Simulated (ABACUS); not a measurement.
The system is SiO2.

```
CELL_PARAMETERS angstrom
5.06907 0.00000 0.00000
-2.53454 4.38995 0.00000
0.00000 0.00000 8.55849
ATOMIC_POSITIONS crystal
Si 0.33333 0.66667 0.43713
Si 0.33333 0.66667 0.06287
Si 0.66667 0.33333 0.56287
Si 0.66667 0.33333 0.93713
O 0.42126 0.00000 0.00000
O 0.33333 0.66667 0.25000
O 0.66667 0.33333 0.75000
O 0.00000 0.57874 0.50000
O 0.57874 0.57874 0.00000
O 0.57874 0.00000 0.50000
O 0.42126 0.42126 0.50000
O 0.00000 0.42126 0.00000
```

The cell comes from a database or a generator and needn't be the stable form of this composition.

* Program: ABACUS 3.10.1
* Task: single point
* Functional: PBE
* Potentials or basis: PseudoDojo NC SR 0.4.1 PBE standard
* Cutoff: 1361 eV
* Density cutoff: 5442 eV
* Basis: DZP LCAO (the cutoffs set its grid)
* k mesh: 6 × 6 × 3
* Occupations: fermi-dirac, width 0.05 eV
* Spin: no spin polarisation

On this cell: pressure 7.3 GPa; largest force 0.640 eV/Å; band gap on the k mesh 6.69 eV, indirect (least direct gap 6.71 eV).

The same run follows on a disturbed copy (atoms moved at random, drawn with an rms of 0.05 Å):

```
Si O
1.0
     5.06907    0.00000    0.00000
    -2.53454    4.38995    0.00000
     0.00000    0.00000    8.55849
Si O
4 8
Direct
  0.33848 0.66935 0.43552
  0.34185 0.67816 0.06293
  0.66136 0.32593 0.55947
  0.65604 0.32722 0.93300
  0.40699 0.99547 0.99874
  0.34294 0.67803 0.25279
  0.66449 0.32690 0.75421
  0.00745 0.58574 0.50421
  0.57650 0.58464 0.00052
  0.57460 0.99417 0.49724
  0.42242 0.42918 0.49461
  0.99682 0.41685 0.00328
```

Q: What does the disturbed cell give?

A: The energy moves by +40.7 meV/atom; pressure 7.7 GPa; largest force 4.940 eV/Å; band gap on the k mesh 6.41 eV, indirect (least direct gap 6.42 eV).

Forces in eV/Å, atoms in the order of the input:
```
Si  -1.996 -0.599  0.056
Si  -1.734 -2.401  0.738
Si   0.241  1.521  0.793
Si   0.953  1.319  4.189
O   -0.978  1.592 -0.487
O   -0.091  0.075 -2.092
O   -0.141 -0.074 -4.938
O   -1.207 -0.525  0.369
O    2.022 -0.459 -0.791
O    1.047  2.169  0.929
O    2.181 -2.445  1.244
O   -0.296 -0.174 -0.011
```

Stress tensor (GPa, compression positive):
```
 4.13 -2.79 -0.29
-2.79  9.39 -0.70
-0.29 -0.70  9.50
```

Caveats: the atomic orbitals were generated for these runs and aren't a published set; an odd mesh through Γ misses points on the zone boundary, where band edges often lie; the basis of atomic orbitals isn't converged, which shifts pressures, moduli and gaps.

Time and hardware: of two timed runs behind this (PBE single point; inputs of 12 atoms), the shorter took 15 s of wall time and the longer 24 s, on 4 MPI ranks of AMD EPYC 7R43 (Zen 3). Launch command: `OMP_NUM_THREADS=1 mpirun -np 4 abacus > log`. The hosts were shared with other jobs.
